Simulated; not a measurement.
GdCu2

Method: PBE, scalar-relativistic; collinear spin; PAW, 420 eV, 8×8×8 k-mesh, Gaussian smearing of 0.05 eV; PAW files: the program's generated set soft_2.

```xyz
6
Lattice="-2.1758 3.4507 3.6833 2.1758 -3.4507 3.6833 2.1758 3.4507 -3.6833" Properties=species:S:1:pos:R:3 pbc="T T T"
Cu    0.0000    3.8074    2.4661
Cu    2.1758   -0.3567    1.2172
Cu    0.0000    0.3567    4.9006
Cu    2.1758    3.0940   -1.2172
Gd    2.1758    1.7254    3.3741
Gd    0.0000    1.7254    0.3092
```

The chain of runs began from a structure of the Materials Project database, expanded in volume; all values here are this work's own. Such entries can be computed or ordered models and not known phases.

Magnetic state: ferromagnetic, site spin moments Gd 6.98 μB.

The geometry was relaxed with PBE and stays fixed; the gap of the first row includes a band path, the others are on their meshes. A negative pressure means that the level wants a smaller cell.

```tsv
level	k-mesh	gap (eV)	P (GPa)	largest spin moment (μB)	f electrons (Löwdin)
PBE	8×8×8	metal	0.0	6.98	7.13
```

**Question.** What do the gap, the largest spin moment and the pressure become under LDA (8×8×8)?

**Answer.** Gap zero (metallic), pressure -8.2 GPa, largest spin moment 6.95 μB.

**Question.** Give the gap, the largest spin moment and the pressure for PBEsol (8×8×8).

**Answer.** Gap zero (metallic), pressure -4.7 GPa, largest spin moment 6.98 μB.

**Reading the ladder.**

To first order a pressure P at this geometry moves the equilibrium volume by ΔV/V ≈ P/B0, with B0 = 73 GPa from PBE's equation of state: PBEsol −4.71/73.1 = −6.5 %, about 17.2 Å³/atom; LDA −8.16/73.1 = −11.2 %, about 16.4 Å³/atom (from 18.44). These are estimates, not relaxations, and those over 6 % overshoot where the cell shrinks, since it stiffens.

The pressures rise from LDA over PBEsol to PBE. The gradient terms favour an uneven density and so weaken the binding; PBEsol's are smaller than PBE's, and LDA has none.

No row holds spin–orbit coupling, which matters for elements this heavy.

Without a U the 4f levels of Gd lie too near the Fermi level, so their share of the states there, and what hangs on it, is overstated. The run wasn't fully tested for a lower electronic state.

Pressures are a third of the stress tensor's trace.

The Gd spin moment hardly changes between functionals, while the pressure changes strongly. This contrast reflects two kinds of electrons. The moment comes from a half-filled 4f shell, which intra-atomic exchange keeps almost fully polarised and which takes little part in bonding. The cohesion, and with it the preferred volume, rests mainly on the Gd 5d and 6s and the Cu 4s and 3d states, where the treatment of exchange and correlation matters more. The f count of 7.13 fits trivalent Gd, the small excess probably reflecting hybridisation or overlap in the projection rather than an added 4f electron. Metallic behaviour is expected for this intermetallic, whose broad conduction bands remain partly filled.

The ferromagnetic order should not be read as the ground state: GdCu2 is known as an antiferromagnet with a non-collinear low-temperature structure. Its local moments couple through the conduction electrons, with a sign that depends on distance and Fermi surface, so a large, robust moment says nothing about how neighbouring moments align, and no competing order was computed here.

Run times: 7 of the runs behind this (inputs of 6 atoms) took 38 s to 3.7 min of wall time each (median 2.6 min), on 4 threads of Arm Neoverse V2. Among them: PBEsol single point, 38 s; LDA single point, 46 s; PBE fixed-volume relaxation (4 runs), 2.6 to 3.7 min each. Launch command: `dft run input.yaml --threads 4 --pin off --max-ram 7168MiB --backend cpu --events-out ev --progress --plain --runs-dir out`. The times give a sense of scale, and aren't a controlled comparison. The hosts were shared with other jobs. The program was a development build.
